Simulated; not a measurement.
## AlCu: random displacements

All numbers below come from an electronic-structure code, DFT PBE, scalar-relativistic, plane waves, PAW. Cutoff 420 eV, Γ-centred 10×8×8 k-points, Gaussian smearing of 0.15 eV. No spin polarisation. Energies are free energies at this smearing, counted from the undisturbed cell; pressure is positive in compression.

Reference structure (relaxed at this level; it needn't be the usual structure):

```
Al Cu
1.0
     4.10350    0.00588    0.00317
     2.04267    6.04619   -0.00151
     2.05253    2.10911    5.68800
Al Cu
5 5
Direct
  0.50000 0.50000 0.50000
  0.84436 0.46078 0.85037
  0.15564 0.53922 0.14963
  0.62181 0.99476 0.76169
  0.37819 0.00524 0.23831
  0.00000 0.00000 0.00000
  0.74201 0.24098 0.27522
  0.25799 0.75902 0.72478
  0.89096 0.77195 0.44614
  0.10904 0.22805 0.55386
```

The atoms are displaced (Å, in the unstrained cell):

```
atom ux uy uz
 Al1   0.114   0.408   0.218
 Al2   0.107   0.134   0.193
 Al3   0.138   0.184  -0.187
 Al4  -0.264  -0.314   0.301
 Al5   0.065  -0.124  -0.081
 Cu6   0.115  -0.095  -0.427
 Cu7   0.194  -0.849  -0.153
 Cu8  -0.463  -0.086   0.239
 Cu9  -0.038   0.516   0.047
Cu10   0.032   0.227  -0.151
```

Strain (Voigt, engineering shear): (0.0442, -0.0013, 0.0002, 0.0392, 0.0228, 0.0178).

Problem. What are the energy change, the stress and the forces?

Solution. ΔE = 1181.5 meV/atom; stress (xx, yy, zz, yz, xz, xy; compression positive) (17.12, 32.38, 38.38, -20.16, -9.39, -0.05) GPa.
```
atom Fx (eV/Å) Fy Fz
 Al1       0.58   -3.47   -1.53
 Al2      -1.70   -2.65    0.01
 Al3       0.66   -0.88    3.86
 Al4       3.38   -0.05   -1.78
 Al5       1.57   -0.19   -0.72
 Cu6      -4.08    2.73    1.81
 Cu7       2.07   20.16  -17.30
 Cu8       1.21    2.75   -2.29
 Cu9      -3.70  -18.49   18.52
Cu10       0.01    0.09   -0.59
```

Cost: 1 run of about 6.2 core-minutes, on Arm Neoverse V2 (shared hosts).